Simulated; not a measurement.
PNO (I2_12_12_1): zone-centre phonons and dielectric response

Perturbation theory with PBEsol in a PAW code on the PBEsol cell, ground state and force constants on a 6×6×6 mesh. Spin-unpolarised throughout; all numbers are computed.

Space group I2_12_12_1 (No. 24), orthorhombic; conventional cell a = 4.475 Å, b = 4.800 Å, c = 7.036 Å, 12.59 Å³ an atom. Around P lie 2 N at 1.57 Å and 2 O at 1.61 Å; around N lie 2 P at 1.57 Å; around O lie 2 P at 1.61 Å.

```yaml
crystal:
  lattice:
    - [-2.23743, 2.39997, 3.51791]
    - [2.23743, -2.39997, 3.51791]
    - [2.23743, 2.39997, -3.51791]
  atoms:
    - { symbol: P, position: [0.61087, 0.86087, 0.75000] }
    - { symbol: P, position: [0.88913, 0.63913, 0.25000] }
    - { symbol: N, position: [0.75000, 0.89434, 0.14434] }
    - { symbol: N, position: [0.25000, 0.60566, 0.35566] }
    - { symbol: O, position: [0.87610, 0.75000, 0.62610] }
    - { symbol: O, position: [0.62390, 0.25000, 0.87390] }
```

Optical modes without the longitudinal term:
```csv
ω (cm⁻¹),degeneracy,"IR intensity, summed over the level ((D/Å)²/amu)"
216,1,0.46
217,1,0.24
416,1,0.01
447,1,0.00
459,1,17.37
487,1,11.17
507,1,11.44
523,1,0.00
735,1,5.32
795,1,0.00
890,1,34.41
914,1,1.11
939,1,32.69
1232,1,62.13
1252,1,13.44
```

All optical modes at Γ are real, from 216 to 1252 cm⁻¹ without the longitudinal term; this says nothing of other wave vectors. With the long-range field the highest mode reaches 1435 cm⁻¹. Of the real levels 12 are infrared active, the strongest at 1232 cm⁻¹.

The clamped-ion dielectric constant comes out as 2.97, 3.53 and 3.20 along x, y and z. With the ions relaxed, ε⁰ is 5.7, 6.5 and 6.8 along x, y and z. Born charges, averaged over directions: P +4.14, N -2.19, O -1.96 e.

For comparison, on the r2SCAN cell the mean ε∞ is 3.04 with r2SCAN (ground state on 6×6×6; least gap 5.81 eV in its run on 8×8×8 and the special points), 3.18 with PBE (ground state on 6×6×6; least gap 5.25 eV in its run on 8×8×8 and the special points).

Cost: 8 timed runs behind this took 6.8 to 76 s of wall time each (median 34 s), on 4 threads of Arm Neoverse V2. Among them: PBE band structure (6 atoms), 6.8 s; r2SCAN single point (6 atoms), 11 s; PBEsol relaxation (6 atoms), 31 s; PBE relaxation (6 atoms), 32 s; r2SCAN relaxation (6 atoms), 56 s; PBEsol phonon run, 71 s. Launch command: `dft run input.yaml --threads 4 --pin off --max-ram 5529MiB --backend cpu --events-out ev --progress --plain --runs-dir out`. The times give a sense of scale, and aren't a controlled comparison. The hosts were shared, and the program was a development build.
